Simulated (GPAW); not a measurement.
**BaF2 and the effect of the functional**

```cif
data_structure
_symmetry_space_group_name_H-M 'P6_3/mmc'
_symmetry_Int_Tables_number 194
_cell_length_a 4.4554
_cell_length_b 4.4554
_cell_length_c 6.2167
_cell_angle_alpha 90.000
_cell_angle_beta 90.000
_cell_angle_gamma 120.000
_cell_volume 106.87
loop_
_atom_site_label
_atom_site_type_symbol
_atom_site_symmetry_multiplicity
_atom_site_Wyckoff_symbol
_atom_site_fract_x
_atom_site_fract_y
_atom_site_fract_z
_atom_site_occupancy
Ba1 Ba 2 c 0.66667 0.33333 0.75000 1
F1 F 2 d 0.33333 0.66667 0.75000 1
F2 F 2 a 0.00000 0.00000 0.00000 1
```

The cell comes from a database or a generator and needn't be the stable form of this composition.

Kept alike: task band structure; k mesh 5 × 5 × 3; occupations fermi-dirac, width 0.05 eV; no spin polarisation. Program: GPAW, potentials by row: the program's PAW data sets (release 1.2.1) made for this functional (LDA); PAW data sets generated for this functional (PBEsol); GPAW PAW data sets (gpaw-data 1.2.1) (r2SCAN), cutoff 800 eV. The mesh is that of the run's cell of 6 atoms. No spin-orbit coupling.

| run | band gap (eV) | pressure (GPa) |
| --- | --- | --- |
| A | 5.753 | -4.86 |
| B | 5.646 | -8.11 |
| C | 6.629 | -3.78 |

Pressure is positive in compression; the values hold the error of the finite cutoff, so their zero can differ a little from the energy's minimum. Gaps are the smaller of the mesh's and the band path's.

Q: The runs differ in the functional (and the potentials named above) alone: LDA; PBEsol; r2SCAN. Which run is which?

A: Run A is PBEsol; run B is LDA; run C is r2SCAN. The band gap runs from 5.646 (LDA) to 6.629 eV (r2SCAN). The pressure runs from -8.11 (LDA) to -3.78 GPa (r2SCAN). A positive pressure means that the functional's own cell is larger than the one given, a negative one that it is smaller.

Wall time of the runs with 6 atoms in the input: r2SCAN band structure, 3.5 min on 4 MPI ranks of Arm Neoverse V1; LDA band structure, 4 min on one thread of Arm Neoverse V2; PBEsol band structure, 4.7 min on one thread of Arm Neoverse V2. This isn't a like-for-like benchmark. The hosts were shared, so the times are rough.
